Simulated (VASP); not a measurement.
# AlP (F-43m) in VASP: notebook, part 2 of 2

VASP 6.6.1.

### 3 Band structure, HSE03

Input file POSCAR:

```
AlP
1.0
    0.0000000000      2.7255000000      2.7255000000
    2.7255000000      0.0000000000      2.7255000000
    2.7255000000      2.7255000000      0.0000000000
P Al
1 1
Direct
    0.7500000000      0.7500000000      0.7500000000
    0.0000000000      0.0000000000      0.0000000000
```

Input file INCAR.step1:

```
PREC = Accurate
ENCUT = 520
EDIFF = 1E-5
ISMEAR = 0
SIGMA = 0.02
LREAL = False
LASPH = True
NELM = 80
ALGO = Normal
ISIF = 2
LWAVE = True
LCHARG = False
NBANDS = 11
GGA = PE
KPAR = 4
```

Input file INCAR.step2:

```
PREC = Accurate
ENCUT = 520
EDIFF = 1E-7
ISMEAR = 0
SIGMA = 0.02
LREAL = False
LASPH = True
NELM = 80
ALGO = Normal
ISIF = 2
LWAVE = False
LCHARG = False
GGA = PE
LHFCALC = True
HFSCREEN = 0.3
PRECFOCK = Fast
NBANDS = 11
ISTART = 1
KPAR = 4
```

Input file KPOINTS:

```
Automatic mesh
0
Gamma
  6 6 6
```

Input file KPOINTS_OPT:

```
path GXWKGLUWLK,UX
10
line-mode
reciprocal
 0.0000000000  0.0000000000  0.0000000000  G
 0.5000000000  0.0000000000  0.5000000000  X

 0.5000000000  0.0000000000  0.5000000000  X
 0.5000000000  0.2500000000  0.7500000000  W

 0.5000000000  0.2500000000  0.7500000000  W
 0.3750000000  0.3750000000  0.7500000000  K

 0.3750000000  0.3750000000  0.7500000000  K
 0.0000000000  0.0000000000  0.0000000000  G

 0.0000000000  0.0000000000  0.0000000000  G
 0.5000000000  0.5000000000  0.5000000000  L

 0.5000000000  0.5000000000  0.5000000000  L
 0.6250000000  0.2500000000  0.6250000000  U

 0.6250000000  0.2500000000  0.6250000000  U
 0.5000000000  0.2500000000  0.7500000000  W

 0.5000000000  0.2500000000  0.7500000000  W
 0.5000000000  0.5000000000  0.5000000000  L

 0.5000000000  0.5000000000  0.5000000000  L
 0.3750000000  0.3750000000  0.7500000000  K

 0.6250000000  0.2500000000  0.6250000000  U
 0.5000000000  0.0000000000  0.5000000000  X
```

Potentials or basis: VASP PAW PBE potentials, release 64 (P, Al).

Launch:

```console
> cat potpaw_PBE.64/P/POTCAR potpaw_PBE.64/Al/POTCAR > POTCAR
> cp INCAR.step1 INCAR
> mpirun -np 4 vasp_std > vasp.out
> cp INCAR.step2 INCAR
> mpirun -np 4 vasp_std > vasp.out
```

OUTCAR:

```text
PREC = Accurate
   ENCUT = 520
   EDIFF = 1E-7
   ISMEAR = 0
   LREAL = False
   LASPH = True
   NELM = 80
   ISIF = 2
   GGA = PE
   LHFCALC = True
   HFSCREEN = 0.3
   PRECFOCK = Fast
   ISTART = 1

 ion  position               nearest neighbor table
   1  0.750  0.750  0.750-   2 2.36   2 2.36   2 2.36   2 2.36
   2  0.000  0.000  0.000-   1 2.36   1 2.36   1 2.36   1 2.36

  LATTYP: Found a face centered cubic cell.
 ALAT       =     5.4510000000

  Lattice vectors:

 A1 = (   0.0000000000,   2.7255000000,   2.7255000000)
 A2 = (   2.7255000000,   0.0000000000,   2.7255000000)
 A3 = (   2.7255000000,   2.7255000000,   0.0000000000)

Analysis of symmetry for initial positions (statically):
=====================================================================
 Subroutine PRICEL returns:
 Original cell was already a primitive cell.

 Routine SETGRP: Setting up the symmetry group for a
 face centered cubic supercell.

 Subroutine GETGRP returns: Found 24 space group operations
 (whereof 24 operations were pure point group operations)
 out of a pool of 48 trial point group operations.
[... 172 lines left out ...]
  band No.  band energies     occupation
      1      -8.4455      2.00000
      2       4.2537      2.00000
      3       4.2537      2.00000
      4       4.2537      2.00000
      5       8.3358      0.00000
      6       9.5487      0.00000
      7       9.5487      0.00000
      8       9.5487      0.00000
      9      14.0464      0.00000
     10      14.0464      0.00000
     11      15.4430      0.00000
[... 197 lines left out ...]
 k-point    16 :      -0.3333    0.5000    0.1667
  band No.  band energies     occupation
      1      -5.8000      2.00000
      2      -1.2507      2.00000
      3       1.1030      2.00000
      4       1.3834      2.00000
      5       8.1663      0.00000
      6       9.2611      0.00000
      7      12.8361      0.00000
      8      13.2105      0.00000
      9      16.6911      0.00000
     10      17.4259      0.00000
     11      18.7315      0.00000

------------------------ aborting loop because EDIFF is reached ----------------------------------------

  FORCE on cell =-STRESS in cart. coord.  units (eV):
  Direction    XX          YY          ZZ          XY          YZ          ZX
  --------------------------------------------------------------------------------------
  -------------------------------------------------------------------------------------
  Total        0.3118279      0.3118279      0.3118279      0.0000000      0.0000000      0.0000000
  in kB       12.3383478     12.3383478     12.3383478      0.0000000      0.0000000      0.0000000
  external PRESSURE =      12.3383478 kB  Pullay stress =       0.0000000 kB

 VOLUME and BASIS-vectors are now :
 -----------------------------------------------------------------------------
  energy-cutoff  :      520.00
  volume of cell :       40.49
      direct lattice vectors                 reciprocal lattice vectors
     0.000000000  2.725500000  2.725500000    -0.183452578  0.183452578  0.183452578
     2.725500000  0.000000000  2.725500000     0.183452578 -0.183452578  0.183452578
     2.725500000  2.725500000  0.000000000     0.183452578  0.183452578 -0.183452578

 POSITION                                       TOTAL-FORCE (eV/Angst)
 -----------------------------------------------------------------------------------
      4.08825      4.08825      4.08825         0.000000      0.000000      0.000000
      0.00000      0.00000      0.00000        -0.000000     -0.000000     -0.000000
 -----------------------------------------------------------------------------------
    total drift:                                0.000000      0.000000      0.000000

  FREE ENERGIE OF THE ION-ELECTRON SYSTEM (eV)
  ---------------------------------------------------
  free  energy   TOTEN  =       -11.6775882954 eV

  energy  without entropy=      -11.6775882954  energy(sigma->0) =      -11.67758830
```

OUTCAR.step1:

```text
PREC = Accurate
   ENCUT = 520
   EDIFF = 1E-5
   ISMEAR = 0
   LREAL = False
[... 437 lines left out ...]
      4.08825      4.08825      4.08825        -0.000000      0.000000     -0.000000
      0.00000      0.00000      0.00000         0.000000     -0.000000      0.000000
 -----------------------------------------------------------------------------------
    total drift:                                0.000000      0.000000      0.000000

  FREE ENERGIE OF THE ION-ELECTRON SYSTEM (eV)
  ---------------------------------------------------
  free  energy   TOTEN  =       -10.3591337552 eV

  energy  without entropy=      -10.3591337552  energy(sigma->0) =      -10.35913376
```

OSZICAR.step1:

```text
N       E                     dE             d eps       ncg     rms          rms(c)
DAV:   1     0.121503317652E+02    0.12150E+02   -0.31567E+03   352   0.554E+02
DAV:   2    -0.980680729550E+01   -0.21957E+02   -0.21368E+02   443   0.908E+01
DAV:   3    -0.107063489999E+02   -0.89954E+00   -0.89706E+00   443   0.177E+01
DAV:   4    -0.107141717652E+02   -0.78228E-02   -0.78221E-02   433   0.205E+00
DAV:   5    -0.107142940947E+02   -0.12233E-03   -0.12233E-03   443   0.244E-01    0.454E+00
DAV:   6    -0.104029488833E+02    0.31135E+00   -0.61756E-01   394   0.293E+00    0.290E+00
DAV:   7    -0.103585947902E+02    0.44354E-01   -0.22481E-01   412   0.193E+00    0.146E+00
DAV:   8    -0.103590609184E+02   -0.46613E-03   -0.15582E-02   397   0.610E-01    0.237E-01
DAV:   9    -0.103589703248E+02    0.90594E-04   -0.74033E-04   425   0.150E-01    0.951E-02
DAV:  10    -0.103591301915E+02   -0.15987E-03   -0.23970E-04   385   0.819E-02    0.111E-02
DAV:  11    -0.103591337552E+02   -0.35637E-05   -0.24028E-05   423   0.221E-02
   1 F= -.10359134E+02 E0= -.10359134E+02  d E =-.252842E-20
```

Results:

```
Free energy             : -11.6776 eV
Pressure                : 1.2 GPa
Band gap on the k mesh  : 2.09 eV, indirect (least direct gap 4.08 eV)
Band gap along the path : 2.09 eV, indirect (least direct gap 4.08 eV)
```

Levels at the corners of the path, in eV from the valence-band top:
| point | band 2 | band 3 | band 4 | band 5 | band 6 | band 7 |
| --- | --- | --- | --- | --- | --- | --- |
| Γ | 0.00 | 0.00 | 0.00 | 4.08 | 5.29 | 5.29 |
| X | -5.80 | -2.30 | -2.30 | 2.09 | 3.05 | 12.27 |
| X | -5.80 | -2.30 | -2.30 | 2.09 | 3.05 | 12.27 |
| W | -5.37 | -3.44 | -3.02 | 4.97 | 6.84 | 6.88 |
| W | -5.37 | -3.44 | -3.02 | 4.97 | 6.84 | 6.88 |
| K | -5.48 | -3.70 | -1.89 | 3.00 | 5.85 | 9.46 |
| K | -5.48 | -3.70 | -1.89 | 3.00 | 5.85 | 9.46 |
| Γ | 0.00 | 0.00 | 0.00 | 4.08 | 5.29 | 5.29 |
| Γ | 0.00 | 0.00 | 0.00 | 4.08 | 5.29 | 5.29 |
| L | -6.04 | -0.84 | -0.84 | 3.48 | 5.55 | 5.55 |
| L | -6.04 | -0.84 | -0.84 | 3.48 | 5.55 | 5.55 |
| U | -5.48 | -3.70 | -1.89 | 3.00 | 5.85 | 9.46 |
| U | -5.48 | -3.70 | -1.89 | 3.00 | 5.85 | 9.46 |
| W | -5.37 | -3.44 | -3.02 | 4.97 | 6.84 | 6.88 |
| W | -5.37 | -3.44 | -3.02 | 4.97 | 6.84 | 6.88 |
| L | -6.04 | -0.84 | -0.84 | 3.48 | 5.55 | 5.55 |
| L | -6.04 | -0.84 | -0.84 | 3.48 | 5.55 | 5.55 |
| K | -5.48 | -3.70 | -1.89 | 3.00 | 5.85 | 9.46 |
| U | -5.48 | -3.70 | -1.89 | 3.00 | 5.85 | 9.46 |
| X | -5.80 | -2.30 | -2.30 | 2.09 | 3.05 | 12.27 |

Caveat: the PAW data sets were made with another functional, which shifts forces and pressure a little.

### 4 Band structure, PBE0

POSCAR is that of step 3.

INCAR.step1 is that of step 3.

Edit INCAR.step2 of step 3 so:

```diff
@@ -14,4 +14,5 @@
 LHFCALC = True
-HFSCREEN = 0.3
+AEXX = 0.25
 PRECFOCK = Fast
+HFRCUT = -1
 NBANDS = 11
```

KPOINTS is that of step 3.

KPOINTS_OPT is that of step 3.

Launch:

```console
> cat potpaw_PBE.64/P/POTCAR potpaw_PBE.64/Al/POTCAR > POTCAR
> cp INCAR.step1 INCAR
> mpirun -np 4 vasp_std > vasp.out
> cp INCAR.step2 INCAR
> mpirun -np 4 vasp_std > vasp.out
```

Results (log left out):

```
Free energy             : -12.8933 eV
Pressure                : 0.9 GPa
Band gap on the k mesh  : 2.94 eV, indirect (least direct gap 4.96 eV)
Band gap along the path : 2.94 eV, indirect (least direct gap 4.96 eV)
```

Levels at the corners of the path, in eV from the valence-band top:
| point | band 1 | band 2 | band 3 | band 4 | band 5 | band 6 | band 7 | band 8 | band 9 |
| --- | --- | --- | --- | --- | --- | --- | --- | --- | --- |
| Γ | -12.89 | 0.00 | 0.00 | 0.00 | 4.96 | 6.21 | 6.21 | 6.21 | 10.77 |
| X | -10.25 | -5.96 | -2.36 | -2.36 | 2.94 | 3.92 | 13.27 | 13.27 | 14.27 |
| X | -10.25 | -5.96 | -2.36 | -2.36 | 2.94 | 3.92 | 13.27 | 13.27 | 14.27 |
| W | -10.20 | -5.51 | -3.55 | -3.12 | 5.88 | 7.81 | 7.82 | 8.20 | 13.48 |
| W | -10.20 | -5.51 | -3.55 | -3.12 | 5.88 | 7.81 | 7.82 | 8.20 | 13.48 |
| K | -10.29 | -5.63 | -3.82 | -1.94 | 3.88 | 6.79 | 10.44 | 10.73 | 11.42 |
| K | -10.29 | -5.63 | -3.82 | -1.94 | 3.88 | 6.79 | 10.44 | 10.73 | 11.42 |
| Γ | -12.89 | 0.00 | 0.00 | 0.00 | 4.96 | 6.21 | 6.21 | 6.21 | 10.77 |
| Γ | -12.89 | 0.00 | 0.00 | 0.00 | 4.96 | 6.21 | 6.21 | 6.21 | 10.77 |
| L | -11.00 | -6.21 | -0.86 | -0.86 | 4.36 | 6.47 | 6.47 | 10.04 | 13.66 |
| L | -11.00 | -6.21 | -0.86 | -0.86 | 4.36 | 6.47 | 6.47 | 10.04 | 13.66 |
| U | -10.29 | -5.63 | -3.82 | -1.94 | 3.88 | 6.79 | 10.44 | 10.73 | 11.42 |
| U | -10.29 | -5.63 | -3.82 | -1.94 | 3.88 | 6.79 | 10.44 | 10.73 | 11.42 |
| W | -10.20 | -5.51 | -3.55 | -3.12 | 5.88 | 7.81 | 7.82 | 8.20 | 13.48 |
| W | -10.20 | -5.51 | -3.55 | -3.12 | 5.88 | 7.81 | 7.82 | 8.20 | 13.48 |
| L | -11.00 | -6.21 | -0.86 | -0.86 | 4.36 | 6.47 | 6.47 | 10.04 | 13.66 |
| L | -11.00 | -6.21 | -0.86 | -0.86 | 4.36 | 6.47 | 6.47 | 10.04 | 13.66 |
| K | -10.29 | -5.63 | -3.82 | -1.94 | 3.88 | 6.79 | 10.44 | 10.73 | 11.42 |
| U | -10.29 | -5.63 | -3.82 | -1.94 | 3.88 | 6.79 | 10.44 | 10.73 | 11.42 |
| X | -10.25 | -5.96 | -2.36 | -2.36 | 2.94 | 3.92 | 13.27 | 13.27 | 14.27 |

Caveat: the PAW data sets were made with another functional, which shifts forces and pressure a little.

### 5 Summary

| level | screening parameter | exchange at q = 0 | gap on the mesh (eV) | pressure (GPa) |
| --- | --- | --- | --- | --- |
| HSE06 | 0.2 1/A | - | 2.28 | 1.0 |
| HSE03 | - | - | 2.09 | 1.2 |
| PBE0 | - | truncated | 2.94 | 0.9 |

Alike in all rows: task band structure; potentials or basis VASP PAW PBE potentials, release 64 (P, Al); no spin polarisation; cell as given; k mesh 6 × 6 × 6; cutoff (eV) 520; smearing gaussian 0.02 eV.

On the cell as given the gap runs from 2.09 eV (HSE03) to 2.94 eV (PBE0). The pressure there spans 0.9 GPa (PBE0) to 1.2 GPa (HSE03); a positive pressure means that this level wants a larger cell, a negative one a smaller.

Caveats: the PAW data sets were made with another functional, which shifts forces and pressure a little.

Absolute energies hang on the potentials; compare differences alone.

### 6 Against experiment

Step 2. Against the measured gap of AlP, 2.505 eV (indirect; 4.2 K; a printed reference work, data compilation), the calculated 2.28 eV is off by -0.23 eV. The value is that of HSE06, without temperature or zero-point motion.

Step 3. Against the measured gap of AlP, 2.505 eV (indirect; 4.2 K; a printed reference work, data compilation), the calculated 2.09 eV is off by -0.42 eV. The value is that of HSE03, without temperature or zero-point motion.

Step 4. A measured gap of AlP is 2.505 eV (indirect; 4.2 K; a printed reference work, data compilation); the calculated 2.94 eV misses it by +0.44 eV. The value is that of PBE0, without temperature or zero-point motion.
